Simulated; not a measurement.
**InRh: equation of state with PBE**

InRh:

```xyz
2
Lattice="3.1960 0.0000 0.0000 0.0000 3.1960 0.0000 0.0000 0.0000 3.1960" Properties=species:S:1:pos:R:3 pbc="T T T"
In    1.5980    1.5980    1.5980
Rh    0.0000    0.0000    0.0000
```

```
Program             : unnamed code
Task                : equation of state
Functional          : PBE
Potentials or basis : built-in PAW
Cutoff              : 420 eV
Density cutoff      : 1680 eV
k mesh              : 8 × 8 × 8
Occupations         : fermi-dirac, width 0.05 eV
Spin                : no spin polarisation
```

```yaml
Equilibrium_volume: 16.96 Å³/atom
Bulk_modulus: 151 GPa
Pressure_derivative_of_the_bulk_modulus: 5.1
```

Energy against volume, from the lowest point:
| volume (Å³/atom) | energy (meV/atom) |
| --- | --- |
| 15.343 | 88.57 |
| 15.670 | 54.00 |
| 15.996 | 28.85 |
| 16.323 | 12.04 |
| 16.649 | 2.71 |
| 16.976 | 0.00 |
| 17.302 | 3.15 |

All runs of the series together: 4.8 s on 2 threads of Arm Neoverse V2 (shared host).

PBE usually gives volumes a little too large and moduli too small. Zero-point motion and thermal expansion aren't in these numbers.
